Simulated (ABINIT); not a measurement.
# InRh (Pm-3m) in ABINIT: equation of state with PBE

Aim: the equation of state of InRh with PBE.

Program: ABINIT 10.8.3 (patched build). These are calculated values, not measurements. Logs are shortened: lines on timing, memory, paths and dates and some standing lists are left out, and cuts for length are marked. The log counts tension as positive stress, the text compression.

### Step 1. The structure

Symmetry: Pm-3m, No. 221, cubic system. Conventional cell: a = 3.196 Å, b = 3.196 Å, c = 3.196 Å, α = 90.00°, β = 90.00°, γ = 90.00°. Around In (site symmetry m-3m) lie 8 Rh at 2.77 Å. Rh (site symmetry m-3m) is surrounded by 8 In at 2.77 Å.

### Step 2. Equation of state, PBE

File run.abi:

```
# Datasets: one volume each
ndtset 7
getwfk -1
scalecart1 3*0.9795861087
scalecart2 3*0.9864848297
scalecart3 3*0.9932883884
scalecart4 3*1.0000000000
scalecart5 3*1.0066227096
scalecart6 3*1.0131594038
scalecart7 3*1.0196128224

# Pseudopotentials
pp_dirpath "./"
pseudos "In.GGA_PBE-JTH_sp.xml, Rh.GGA_PBE-JTH.xml"

# Structure
acell 6.0395646943 6.0395646943 6.0395646943
rprim
     1.0000000000     0.0000000000     0.0000000000
     0.0000000000     1.0000000000     0.0000000000
     0.0000000000     0.0000000000     1.0000000000
ntypat 2
znucl 49 45
natom 2
typat 1 2
xred
     0.5000000000     0.5000000000     0.5000000000
     0.0000000000     0.0000000000     0.0000000000

# Plane-wave basis
ecut 22.0
pawecutdg 44.0
pawxcdev 0

# k points
kptopt 1
ngkpt 8 8 8
nshiftk 1
shiftk 0.0 0.0 0.0

# Exchange and correlation
ixc 11

# Bands and occupations
nband 14
occopt 3
tsmear 0.05 eV

# SCF cycle
nstep 100
tolvrs 1.0e-9

# Output
iomode 3
prtwf 1
prtden 0
prteig 0
prtebands 0
enunit 1
```

Potentials or basis: JTH PAW PBE v2.0 sp.

Run with:

```sh
$ abinit run.abi > log 2>&1
```

run.abo:

```text
.Version 10.8.3 of ABINIT
 DATASET    1 : space group Pm -3 m (#221); Bravais cP (primitive cubic)
================================================================================
 Values of the parameters that define the memory need for DATASET  1.
     intxc =       0    ionmov =       0      iscf =      17    lmnmax =      18
     lnmax =       6     mgfft =      27  mpssoang =       3    mqgrid =    3001
     natom =       2  nloc_mem =       2    nspden =       1   nspinor =       1
    nsppol =       1      nsym =      48    n1xccc =       1    ntypat =       2
    occopt =       3   xclevel =       2
       mpw =        1028          nfft =       19683          nkpt =          35
 PAW method is used; the additional fine FFT grid is defined by:
   mgfftf=        36    nfftf =     46656
================================================================================
================================================================================
[... 71 lines left out ...]
 DATASET    7 : space group Pm -3 m (#221); Bravais cP (primitive cubic)
================================================================================
 Values of the parameters that define the memory need for DATASET  7.
     intxc =       0    ionmov =       0      iscf =      17    lmnmax =      18
     lnmax =       6     mgfft =      30  mpssoang =       3    mqgrid =    3001
     natom =       2  nloc_mem =       2    nspden =       1   nspinor =       1
    nsppol =       1      nsym =      48    n1xccc =       1    ntypat =       2
    occopt =       3   xclevel =       2
       mpw =        1166          nfft =       27000          nkpt =          35
 PAW method is used; the additional fine FFT grid is defined by:
   mgfftf=        40    nfftf =     64000
================================================================================
================================================================================

--------------------------------------------------------------------------------
------------- Echo of variables that govern the present computation ------------
--------------------------------------------------------------------------------
 -outvars: echo values of preprocessed input variables --------
            acell      6.0395646943E+00  6.0395646943E+00  6.0395646943E+00 Bohr
              amu      1.14820000E+02  1.02905500E+02
             ecut      2.20000000E+01 Hartree
           enunit           1
           getwfk          -1
              ixc          11
           jdtset        1    2    3    4    5    6    7
         kptrlatt        8    0    0      0    8    0      0    0    8
          kptrlen1     4.73301894E+01
          kptrlen2     4.76635116E+01
          kptrlen3     4.79922359E+01
          kptrlen4     4.83165176E+01
          kptrlen5     4.86365038E+01
          kptrlen6     4.89523341E+01
          kptrlen7     4.92641408E+01
            natom           2
            nband          14
           ndtset           7
            ngfft1         27      27      27
            ngfft2         27      27      27
            ngfft3         27      27      27
            ngfft4         27      27      27
            ngfft5         27      27      27
            ngfft6         27      27      27
            ngfft7         30      30      30
          ngfftdg1         36      36      36
          ngfftdg2         36      36      36
          ngfftdg3         36      36      36
          ngfftdg4         40      40      40
          ngfftdg5         40      40      40
          ngfftdg6         40      40      40
          ngfftdg7         40      40      40
             nkpt          35
            nstep         100
             nsym          48
           ntypat           2
           occopt           3
        pawecutdg      4.40000000E+01 Hartree
         pawxcdev           0
           prtden           0
        prtebands           0
           prteig           0
            rprim1     9.7958610870E-01  0.0000000000E+00  0.0000000000E+00
                       0.0000000000E+00  9.7958610870E-01  0.0000000000E+00
                       0.0000000000E+00  0.0000000000E+00  9.7958610870E-01
            rprim2     9.8648482970E-01  0.0000000000E+00  0.0000000000E+00
                       0.0000000000E+00  9.8648482970E-01  0.0000000000E+00
                       0.0000000000E+00  0.0000000000E+00  9.8648482970E-01
            rprim3     9.9328838840E-01  0.0000000000E+00  0.0000000000E+00
                       0.0000000000E+00  9.9328838840E-01  0.0000000000E+00
                       0.0000000000E+00  0.0000000000E+00  9.9328838840E-01
            rprim4     1.0000000000E+00  0.0000000000E+00  0.0000000000E+00
                       0.0000000000E+00  1.0000000000E+00  0.0000000000E+00
                       0.0000000000E+00  0.0000000000E+00  1.0000000000E+00
            rprim5     1.0066227096E+00  0.0000000000E+00  0.0000000000E+00
                       0.0000000000E+00  1.0066227096E+00  0.0000000000E+00
                       0.0000000000E+00  0.0000000000E+00  1.0066227096E+00
            rprim6     1.0131594038E+00  0.0000000000E+00  0.0000000000E+00
                       0.0000000000E+00  1.0131594038E+00  0.0000000000E+00
                       0.0000000000E+00  0.0000000000E+00  1.0131594038E+00
            rprim7     1.0196128224E+00  0.0000000000E+00  0.0000000000E+00
                       0.0000000000E+00  1.0196128224E+00  0.0000000000E+00
                       0.0000000000E+00  0.0000000000E+00  1.0196128224E+00
          spgroup         221
           tolvrs      1.00000000E-09
           tsmear      1.83746611E-03 Hartree
            typat      1  2
           useylm           1
           xangst1     1.5653786006E+00  1.5653786006E+00  1.5653786006E+00
                       0.0000000000E+00  0.0000000000E+00  0.0000000000E+00
           xangst2     1.5764027568E+00  1.5764027568E+00  1.5764027568E+00
                       0.0000000000E+00  0.0000000000E+00  0.0000000000E+00
           xangst3     1.5872748436E+00  1.5872748436E+00  1.5872748436E+00
                       0.0000000000E+00  0.0000000000E+00  0.0000000000E+00
           xangst4     1.5979999989E+00  1.5979999989E+00  1.5979999989E+00
                       0.0000000000E+00  0.0000000000E+00  0.0000000000E+00
           xangst5     1.6085830888E+00  1.6085830888E+00  1.6085830888E+00
                       0.0000000000E+00  0.0000000000E+00  0.0000000000E+00
           xangst6     1.6190287262E+00  1.6190287262E+00  1.6190287262E+00
                       0.0000000000E+00  0.0000000000E+00  0.0000000000E+00
           xangst7     1.6293412891E+00  1.6293412891E+00  1.6293412891E+00
                       0.0000000000E+00  0.0000000000E+00  0.0000000000E+00
            xcart1     2.9581368386E+00  2.9581368386E+00  2.9581368386E+00
                       0.0000000000E+00  0.0000000000E+00  0.0000000000E+00
            xcart2     2.9789694745E+00  2.9789694745E+00  2.9789694745E+00
                       0.0000000000E+00  0.0000000000E+00  0.0000000000E+00
            xcart3     2.9995147409E+00  2.9995147409E+00  2.9995147409E+00
                       0.0000000000E+00  0.0000000000E+00  0.0000000000E+00
            xcart4     3.0197823472E+00  3.0197823472E+00  3.0197823472E+00
                       0.0000000000E+00  0.0000000000E+00  0.0000000000E+00
            xcart5     3.0397814887E+00  3.0397814887E+00  3.0397814887E+00
                       0.0000000000E+00  0.0000000000E+00  0.0000000000E+00
            xcart6     3.0595208824E+00  3.0595208824E+00  3.0595208824E+00
                       0.0000000000E+00  0.0000000000E+00  0.0000000000E+00
            xcart7     3.0790088020E+00  3.0790088020E+00  3.0790088020E+00
                       0.0000000000E+00  0.0000000000E+00  0.0000000000E+00
             xred      5.0000000000E-01  5.0000000000E-01  5.0000000000E-01
                       0.0000000000E+00  0.0000000000E+00  0.0000000000E+00
            znucl       49.00000   45.00000

================================================================================

 chkinp: Checking input parameters for consistency, jdtset=   1.

 chkinp: Checking input parameters for consistency, jdtset=   2.
[... 40 lines left out ...]
 getcut: wavevector=  0.0000  0.0000  0.0000  ngfft=  36  36  36
         ecut(hartree)=     44.000   => boxcut(ratio)=   2.03781

--- Pseudopotential description ------------------------------------------------
- pspini: atom type   1  psp file is ./In.GGA_PBE-JTH_sp.xml
 Pseudopotential format is: paw10
 basis_size (lnmax)=  5 (lmn_size= 13), orbitals=   0   0   1   1   2
 Spheres core radius: rc_sph= 2.90115454
 Shapefunction is SIN type: shapef(r)=[sin(pi*r/rshp)/(pi*r/rshp)]**2
 Radius for shape functions =  2.20905649
 Compensation charge density is not taken into account in XC energy/potential

- pspini: atom type   2  psp file is ./Rh.GGA_PBE-JTH.xml
 Pseudopotential format is: paw10
 basis_size (lnmax)=  6 (lmn_size= 18), orbitals=   0   0   1   1   2   2
 Spheres core radius: rc_sph= 2.21251062
 Shapefunction is SIN type: shapef(r)=[sin(pi*r/rshp)/(pi*r/rshp)]**2
 Radius for shape functions =  2.00372819
 Compensation charge density is not taken into account in XC energy/potential

   1.00409881E+03                                ecore*ucvol(ha*bohr**3)
--------------------------------------------------------------------------------

================================================================================

--- !BeginCycle
iteration_state: {dtset: 1, }
solver: {iscf: 17, nstep: 100, nline: 4, wfoptalg: 10, }
tolerances: {tolvrs: 1.00E-09, }
...
[... 1241 lines left out ...]
-Cartesian components of stress tensor (GPa)         [Pressure= -1.8976E+00 GPa]
- sigma(1 1)=  1.89764252E+00  sigma(3 2)=  0.00000000E+00
- sigma(2 2)=  1.89764252E+00  sigma(3 1)=  0.00000000E+00
- sigma(3 3)=  1.89764252E+00  sigma(2 1)=  0.00000000E+00

== END DATASET(S) ==============================================================
================================================================================

 -outvars: echo values of variables after computation  --------
            acell      6.0395646943E+00  6.0395646943E+00  6.0395646943E+00 Bohr
           etotal1    -1.1351065617E+02
           etotal2    -1.1351353068E+02
           etotal3    -1.1351566950E+02
           etotal4    -1.1351716642E+02
           etotal5    -1.1351807592E+02
           etotal6    -1.1351846845E+02
           etotal7    -1.1351840236E+02
            fcart1    -0.0000000000E+00 -0.0000000000E+00 -0.0000000000E+00
                      -0.0000000000E+00 -0.0000000000E+00 -0.0000000000E+00
            fcart2    -0.0000000000E+00 -0.0000000000E+00 -0.0000000000E+00
                      -0.0000000000E+00 -0.0000000000E+00 -0.0000000000E+00
            fcart3    -0.0000000000E+00 -0.0000000000E+00 -0.0000000000E+00
                      -0.0000000000E+00 -0.0000000000E+00 -0.0000000000E+00
            fcart4    -0.0000000000E+00 -0.0000000000E+00 -0.0000000000E+00
                      -0.0000000000E+00 -0.0000000000E+00 -0.0000000000E+00
            fcart5    -0.0000000000E+00 -0.0000000000E+00 -0.0000000000E+00
                      -0.0000000000E+00 -0.0000000000E+00 -0.0000000000E+00
[... 38 lines left out ...]
                       0.0000000000E+00  0.0000000000E+00  0.0000000000E+00
           xangst1     1.5653786006E+00  1.5653786006E+00  1.5653786006E+00
                       0.0000000000E+00  0.0000000000E+00  0.0000000000E+00
           xangst2     1.5764027568E+00  1.5764027568E+00  1.5764027568E+00
                       0.0000000000E+00  0.0000000000E+00  0.0000000000E+00
           xangst3     1.5872748436E+00  1.5872748436E+00  1.5872748436E+00
                       0.0000000000E+00  0.0000000000E+00  0.0000000000E+00
           xangst4     1.5979999989E+00  1.5979999989E+00  1.5979999989E+00
                       0.0000000000E+00  0.0000000000E+00  0.0000000000E+00
           xangst5     1.6085830888E+00  1.6085830888E+00  1.6085830888E+00
                       0.0000000000E+00  0.0000000000E+00  0.0000000000E+00
           xangst6     1.6190287262E+00  1.6190287262E+00  1.6190287262E+00
                       0.0000000000E+00  0.0000000000E+00  0.0000000000E+00
           xangst7     1.6293412891E+00  1.6293412891E+00  1.6293412891E+00
                       0.0000000000E+00  0.0000000000E+00  0.0000000000E+00
             xred      5.0000000000E-01  5.0000000000E-01  5.0000000000E-01
                       0.0000000000E+00  0.0000000000E+00  0.0000000000E+00
 Calculation completed.
```

Wall time 2.2 min (1 thread of Intel Xeon Platinum 8259CL at 2.50GHz (Skylake/Cascade Lake), shared host); peak memory 0.16 GiB.

What came out:

| Quantity | Value |
| --- | --- |
| Equilibrium volume | 17.09 Å³/atom |
| Bulk modulus | 155 GPa |
| Pressure derivative of the bulk modulus | 5.0 |

Energy against volume, from the lowest point:
```
volume (Å³/atom)  energy (meV/atom)
          15.343             106.29
          15.670              67.18
          15.996              38.08
          16.323              17.72
          16.649               5.34
          16.976               0.00
          17.302               0.90
```

Caveat: pressures at fixed basis lie under the slope of the energies; this set keeps more shells in the core, which shifts pressures and gaps.
